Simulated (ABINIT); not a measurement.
**CaSi2: band structure with revPBE**

CaSi2:

```
Ca Si
1.0
     1.91913    1.10801    5.27851
    -1.91913    1.10801    5.27851
     0.00000   -2.21602    5.27851
Ca Si
1 2
Direct
  0.00000 0.00000 0.00000
  0.19684 0.19684 0.19684
  0.80316 0.80316 0.80316
```

The cell is a database's computed one.

```
Program                                         : ABINIT 10.8.3 (patched build)
Task                                            : band structure
Functional                                      : revPBE
Potentials or basis                             : JTH PAW PBE v2.0
Cutoff                                          : 463 eV
k mesh                                          : 8 × 8 × 8
Occupations                                     : fermi-dirac, width 0.05 eV
Spin                                            : no spin polarisation
Fine-grid cutoff                                : 925.187 eV
Exchange and correlation inside the PAW spheres : full angular mesh (pawxcdev 0, this build's default; the released program takes 1)
```

* Largest force: 0.101 eV/Å
* Band gap on the k mesh: none (metal or under the smearing width)
* Valence electrons inside the program's atomic spheres: Ca 7.45; Si 1.51

Forces on the atoms (eV/Å):
```
Ca   0.000  0.000  0.000
Si   0.000  0.000  0.101
Si   0.000  0.000 -0.101
```

Levels at the corners of the path, in eV from the Fermi level:
| point | band 7 | band 8 | band 9 | band 10 | band 11 | band 12 |
| --- | --- | --- | --- | --- | --- | --- |
| Γ | -2.40 | -1.05 | -1.05 | 1.91 | 2.90 | 2.90 |
| L | -2.51 | -2.49 | -1.81 | -0.01 | 0.76 | 3.54 |
| B1 | -4.48 | -2.66 | -1.78 | 0.51 | 2.53 | 3.20 |

Wall time 2.4 min on 1 thread of Arm Neoverse V2 (shared host), peak memory 0.19 GiB.

Caveat: the PAW data sets were made with another functional, which shifts forces and pressure a little.
